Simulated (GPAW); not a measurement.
# Ti2O (P-3m1) in GPAW: phonons with PBE

Aim: the phonons of Ti2O with PBE.

Everything below comes from runs of GPAW 26.7.0. Logs are shortened: lines on timing, memory, paths and dates and some standing lists are left out, and cuts for length are marked. The log counts tension as positive stress, the text compression.

### 1 The crystal as given

Symmetry: P-3m1, No. 164, trigonal system. The conventional cell has a = 2.919 Å, b = 2.919 Å, c = 4.713 Å, α = 90.00°, β = 90.00°, γ = 120.00°. Around Ti (site symmetry 3m) lie 3 O at 2.14 Å. O (site symmetry -3m) is surrounded by 6 Ti at 2.14 Å.

### 2 Phonons, PBE

Input file run.py:

```python
import json
import numpy as np
from ase import Atoms
from ase.constraints import FixSymmetry
from ase.filters import FrechetCellFilter
from ase.io import read, write
from ase.optimize import BFGS
from phonopy import Phonopy
from phonopy.structure.atoms import PhonopyAtoms
from gpaw import GPAW, PW

atoms = read('POSCAR')

calc = GPAW(mode=PW(800),
            xc='PBE',
            kpts={'size': (7, 7, 4), 'gamma': True},
            occupations={'name': 'fermi-dirac', 'width': 0.05},
            nbands=29,
            convergence={'density': 1e-06, 'eigenstates': 1e-09},
            maxiter=150,
            txt='gpaw.txt')
atoms.calc = calc
atoms.set_constraint(FixSymmetry(atoms))
BFGS(FrechetCellFilter(atoms), trajectory='relax.traj', logfile='-').run(fmax=0.005, steps=40)
atoms.set_constraint()
energy = atoms.get_potential_energy()
forces = atoms.get_forces()
stress = atoms.get_stress()
calc.write('gs.gpw')
write('result.traj', atoms)
print('Cell:', atoms.cell.cellpar().round(4))
print(atoms.get_scaled_positions().round(5))

def force_constants(scale):
    unit = PhonopyAtoms(symbols=atoms.get_chemical_symbols(), cell=atoms.cell[:] * scale**(1 / 3),
                        scaled_positions=atoms.get_scaled_positions())
    ph = Phonopy(unit, supercell_matrix=np.diag([1, 1, 1]), primitive_matrix=np.eye(3), symprec=1e-4)
    ph.generate_displacements(distance=0.01)
    forces = []
    for i, sc in enumerate(ph.supercells_with_displacements):
        a = Atoms(sc.symbols, cell=sc.cell, scaled_positions=sc.scaled_positions, pbc=True)
        c = GPAW(mode=PW(680),
                 xc='PBE',
                 kpts={'size': (7, 7, 4), 'gamma': True},
                 occupations={'name': 'fermi-dirac', 'width': 0.05},
                 nbands=29,
                 convergence={'density': 1e-06, 'eigenstates': 1e-09},
                 maxiter=150,
                 txt=f'disp-{scale:.3f}-{i:02d}.txt')
        a.calc = c
        f = a.get_forces()
        forces.append(f - f.mean(axis=0))
        print(f'displacement {i}: drift', f.mean(axis=0).round(5), flush=True)
    ph.forces = forces
    ph.produce_force_constants()
    ph.symmetrize_force_constants()
    return ph

qpoints = [[0.0, 0.0, 0.0]]
results = {}
for scale in [1.0]:
    ph = force_constants(scale)
    ph.run_qpoints(qpoints)
    nu = ph.qpoints.frequencies * 33.35641  # THz to cm^-1
    results[f'{scale:.3f}'] = nu.tolist()
    for qp, f in zip(qpoints, nu):
        print(scale, np.round(qp, 4), f.round(2))
json.dump(results, open('phonons.json', 'w'))
```

Input file POSCAR:

```
Ti2O
1.0
    2.9194000000      0.0000000000      0.0000000000
   -1.4597000000      2.5282745638      0.0000000000
    0.0000000000      0.0000000000      4.7130000000
Ti O
2 1
Direct
    0.3333333333      0.6666666667      0.7212600000
    0.6666666667      0.3333333333      0.2787400000
    0.0000000000      0.0000000000      0.0000000000
```

Potentials or basis: GPAW PAW data sets (gpaw-data 1.2.1), pw.

The run is started by

```sh
> OMP_NUM_THREADS=1 python run.py
```

gpaw.txt:

```text
__  _  _
 | _ |_)|_||  |
 |__||  | ||/\| - 26.7.0

Input parameters:
  mode=PW(ecut=800.0),
  convergence={'density': 1e-06, 'eigenstates': 1e-09},
  kpts=MonkhorstPack(size=(7, 7, 4), gamma=True),
  maxiter=150,
  nbands=29,
  occupations=Occupations(name='fermi-dirac', width=0.05),
  xc=XC(name='PBE')

Diagonalizing LCAO Hamiltonian
Converting LCAO to pw mode

        Ti

           Ti

       O

Atoms  # Å, Bohr magnetons
|   | symbol |         x |        y |        z |    initial magnetic moments |
|---|--------|-----------|----------|----------|-----------------------------|
| 0 |     Ti | -0.000000 | 1.685516 | 3.399298 | ( 0.0000,  0.0000,  0.0000) |
| 1 |     Ti |  1.459700 | 0.842758 | 1.313702 | ( 0.0000,  0.0000,  0.0000) |
| 2 |      O | -0.000000 | 0.000000 | 0.000000 | ( 0.0000,  0.0000,  0.0000) |

Unit cell  # Å
| periodic |         x |        y |        z |  lengths |     angles |
|----------|-----------|----------|----------|----------|------------|
|      yes |  2.919400 | 0.000000 | 0.000000 | 2.919400 |  90.000000 |
|      yes | -1.459700 | 2.528275 | 0.000000 | 2.919400 |  90.000000 |
|      yes |  0.000000 | 0.000000 | 4.713000 | 4.713000 | 120.000000 |

Number of symmetries: 12
Symmetry operations  # r_c * U_cc + t_c -> r_c
|    | kind |            matrix            |
|----|------|------------------------------|
|  0 |  σ   |  1, 1, 0,  0,-1, 0,  0, 0, 1 |
|  1 |  S6  |  1, 1, 0, -1, 0, 0,  0, 0,-1 |
|  2 |  E   |  1, 0, 0,  0, 1, 0,  0, 0, 1 |
|  3 |  C2  |  1, 0, 0, -1,-1, 0,  0, 0,-1 |
|  4 |  C2  |  0, 1, 0,  1, 0, 0,  0, 0,-1 |
|  5 |  C3  |  0, 1, 0, -1,-1, 0,  0, 0, 1 |
|  6 |  S6  |  0,-1, 0,  1, 1, 0,  0, 0,-1 |
|  7 |  σ   |  0,-1, 0, -1, 0, 0,  0, 0, 1 |
|  8 |  σ   | -1, 0, 0,  1, 1, 0,  0, 0, 1 |
|  9 |  i   | -1, 0, 0,  0,-1, 0,  0, 0,-1 |
| 10 |  C3  | -1,-1, 0,  1, 0, 0,  0, 0, 1 |
| 11 |  C2  | -1,-1, 0,  0, 1, 0,  0, 0,-1 |
[... 621 lines left out ...]
SCF iterations
|iter     | |      energy | eigst |  dens |
|---------|-|-------------|-------|-------|
|iter:   1| |  -25.905184 | +0.63 |       |
|iter:   2| |  -25.308179 | -2.16 | -1.16 |
|iter:   3| |  -24.002669 | -1.07 | -1.23 |
|iter:   4| |  -23.996178 | -2.66 | -2.01 |
|iter:   5| |  -23.997182c| -3.93 | -2.24 |
|iter:   6| |  -23.998272c| -4.15 | -2.47 |
|iter:   7| |  -23.998289c| -5.51 | -3.30 |
|iter:   8| |  -23.998290c| -6.76 | -3.97 |
|iter:   9| |  -23.998290c| -8.05 | -4.48 |
|iter:  10| |  -23.998290c| -8.98 | -5.16 |
|iter:  11| |  -23.998290c|-10.08c| -5.96 |
|iter:  12| |  -23.998290c|-10.51c| -6.40c|

Converged in 12 steps
Energy contributions relative to reference atoms: (reference = -48488.880864)

Energy contributions:
  Kinetic:          26.457350
  Coulomb:         -27.174814
  Zero:              0.263220
  External:          0.000000
  Xc:              -23.540340
  Entropy:          -0.007414
  Spinorbit:         0.000000
  ----------------------------
  Free energy:     -24.001997
  Extrapolated:    -23.998290
[... 266 lines left out ...]
|         20 |        11.345 |     0.000 |
|         21 |        14.067 |     0.000 |
|        ... |               |           |
|         28 |        26.914 |     0.000 |

No gap
No difference between direct/indirect transitions

Stress tensor  # eV/Ang^3
|         x |         y |        z |
|-----------|-----------|----------|
| -0.010997 |  0.000000 | 0.000000 |
|  0.000000 | -0.010997 | 0.000000 |
|  0.000000 |  0.000000 | 0.002165 |

Forces  # eV/Ang
|        x |        y |        z |
|----------|----------|----------|
| -0.00000 |  0.00000 | -0.07086 |  # Ti   0
|  0.00000 | -0.00000 |  0.07086 |  # Ti   1
|  0.00000 |  0.00000 |  0.00000 |  # O    2
[... 222 lines left out ...]
|         20 |        11.285 |     0.000 |
|         21 |        13.997 |     0.000 |
|        ... |               |           |
|         28 |        26.805 |     0.000 |

No gap
No difference between direct/indirect transitions

Stress tensor  # eV/Ang^3
|         x |         y |        z |
|-----------|-----------|----------|
| -0.005801 |  0.000000 | 0.000000 |
|  0.000000 | -0.005801 | 0.000000 |
|  0.000000 |  0.000000 | 0.005895 |

Forces  # eV/Ang
|        x |        y |        z |
|----------|----------|----------|
|  0.00000 | -0.00000 | -0.06359 |  # Ti   0
| -0.00000 |  0.00000 |  0.06359 |  # Ti   1
| -0.00000 |  0.00000 |  0.00000 |  # O    2
[... 9 lines left out ...]
Atoms  # Å, Bohr magnetons
|   | symbol |         x |        y |         z |    initial magnetic moments |
|---|--------|-----------|----------|-----------|-----------------------------|
| 0 |     Ti | -0.000000 | 1.719962 |  3.536125 | ( 0.0000,  0.0000,  0.0000) |
| 1 |     Ti |  1.489531 | 0.859981 |  1.286241 | ( 0.0000,  0.0000,  0.0000) |
| 2 |      O | -0.000000 | 0.000000 | -0.000000 | ( 0.0000,  0.0000,  0.0000) |

Unit cell  # Å
| periodic |         x |         y |        z |  lengths |     angles 
[... cut ...]
  0.0  # [|e|]
    compensation charges:
      type: gauss
      rc: 0.38  # [Å]
      lmax: 2
    cutoffs:
      filter: 2.23  # [Å]
      core: 1.02  # [Å]
    projectors
    | kind |    occ | energy [eV] | rcut [Å] |
    |------|--------|-------------|----------|
    |   3s |  2.000 |     -62.623 |    1.270 |
    |   4s |  2.000 |      -4.466 |    1.270 |
    |   3p |  6.000 |     -38.862 |    1.058 |
    |   4p |  0.000 |      -1.466 |    1.058 |
    |   3d |  2.000 |      -4.258 |    1.058 |
    |    d |        |      22.953 |    1.058 |
[... 120 lines left out ...]
Stress tensor  # eV/Ang^3
|         x |         y |         z |
|-----------|-----------|-----------|
| -0.000239 | -0.000000 |  0.000000 |
| -0.000000 | -0.000239 |  0.000000 |
|  0.000000 |  0.000000 | -0.000275 |

Forces  # eV/Ang
|       x |       y |        z |
|---------|---------|----------|
| 0.00000 | 0.00000 |  0.02212 |  # Ti   0
| 0.00000 | 0.00000 | -0.02212 |  # Ti   1
| 0.00000 | 0.00000 |  0.00000 |  # O    2

Interpolating wave functions to new cell

        Ti

           Ti

       O
[... 221 lines left out ...]
Stress tensor  # eV/Ang^3
|         x |         y |         z |
|-----------|-----------|-----------|
| -0.000152 | -0.000000 |  0.000000 |
| -0.000000 | -0.000152 |  0.000000 |
|  0.000000 |  0.000000 | -0.000458 |

Forces  # eV/Ang
|       x |       y |        z |
|---------|---------|----------|
| 0.00000 | 0.00000 |  0.00605 |  # Ti   0
| 0.00000 | 0.00000 | -0.00605 |  # Ti   1
| 0.00000 | 0.00000 |  0.00000 |  # O    2

Interpolating wave functions to new cell

        Ti

           Ti

       O
[... 220 lines left out ...]
Stress tensor  # eV/Ang^3
|         x |         y |         z |
|-----------|-----------|-----------|
| -0.000033 |  0.000000 |  0.000000 |
|  0.000000 | -0.000033 | -0.000000 |
|  0.000000 | -0.000000 | -0.000114 |

Forces  # eV/Ang
|       x |        y |        z |
|---------|----------|----------|
| 0.00000 | -0.00000 |  0.00034 |  # Ti   0
| 0.00000 |  0.00000 | -0.00034 |  # Ti   1
| 0.00000 |  0.00000 |  0.00000 |  # O    2

# Writing to gs.gpw (mode='')
```

stdout:

```text
Step          Energy          fmax
BFGS:    0      -23.862309        1.177976
BFGS:    1      -23.924836        0.853940
BFGS:    2      -24.001997        0.231077
BFGS:    3      -24.005470        0.134969
BFGS:    4      -24.006789        0.072640
BFGS:    5      -24.007695        0.084375
BFGS:    6      -24.007922        0.066067
BFGS:    7      -24.008012        0.043830
BFGS:    8      -24.008037        0.035824
BFGS:    9      -24.008084        0.022550
BFGS:   10      -24.008139        0.006168
BFGS:   11      -24.008149        0.001407
Cell: [  2.9835   2.9835   4.8028  90.      90.     120.    ]
[[0.33333 0.66667 0.73334]
 [0.66667 0.33333 0.26666]
 [1.      0.      0.     ]]
displacement 0: drift [-1.e-05  0.e+00 -1.e-05]
displacement 1: drift [ 1.e-05 -0.e+00  1.e-05]
displacement 2: drift [-4.e-05 -1.e-05 -2.e-05]
1.0 [0. 0. 0.] [ -0.     0.     0.   170.19 170.19 312.48 403.96 403.96 470.84]
```

disp-1.000-00.txt:

```text
__  _  _
 | _ |_)|_||  |
 |__||  | ||/\| - 26.7.0

Input parameters:
  mode=PW(ecut=680.0),
  convergence={'density': 1e-06, 'eigenstates': 1e-09},
  kpts=MonkhorstPack(size=(7, 7, 4), gamma=True),
  maxiter=150,
  nbands=29,
  occupations=Occupations(name='fermi-dirac', width=0.05),
  xc=XC(name='PBE')
[... 203 lines left out ...]
|          8 |       -10.900 |     2.000 |
|          9 |         2.550 |     2.000 |
|         10 |         4.117 |     2.000 |
|         11 |         4.123 |     2.000 |
[... 8 lines left out ...]
|         20 |        11.244 |     0.000 |
|         21 |        13.991 |     0.000 |
|        ... |               |           |
|         28 |        26.704 |     0.000 |

No gap
No difference between direct/indirect transitions

Forces  # eV/Ang
|        x |        y |        z |
|----------|----------|----------|
| -0.02461 | -0.00005 | -0.09498 |  # Ti   0
|  0.00243 | -0.00009 |  0.04725 |  # Ti   1
|  0.02216 |  0.00014 |  0.04770 |  # O    2
```

It took 4.8 min on 1 thread of Intel Xeon 6975P-C (Granite Rapids), shared host; peak memory 0.44 GiB.

What came out:

```
Free energy                            : -24.0081 eV
Relaxed volume                         : 12.34 Å³/atom
Relaxed cell                           : a = 2.984 Å, b = 2.984 Å, c = 4.803 Å, α = 90.00°, β = 90.00°, γ = 120.00°
Space group after relaxing (to 0.05 Å) : P-3m1 (No. 164)
Pressure after relaxing                : 0.0 GPa
Band gap on the k mesh                 : none (metal or under the smearing width)
Highest phonon frequency at Γ          : 471 cm⁻¹
```

Final structure:
```xyz
3
Lattice="2.9835 0.0000 0.0000 -1.4918 2.5838 0.0000 0.0000 0.0000 4.8028" Properties=species:S:1:pos:R:3 pbc="T T T"
Ti    0.0000    1.7225    3.5221
Ti    1.4918    0.8613    1.2807
O     0.0000    0.0000    0.0000
```

Phonon frequencies in cm⁻¹ (negative: imaginary):
```csv
q point,frequencies
"(0.000, 0.000, 0.000)",0 0 0 170 170 312 404 404 471
```

Caveat: the cutoff is short for stress and forces, so pressures can be off by a GPa or more; semilocal functionals often make such compounds metallic where correlation or magnetic order opens a gap, which also shifts bond lengths.
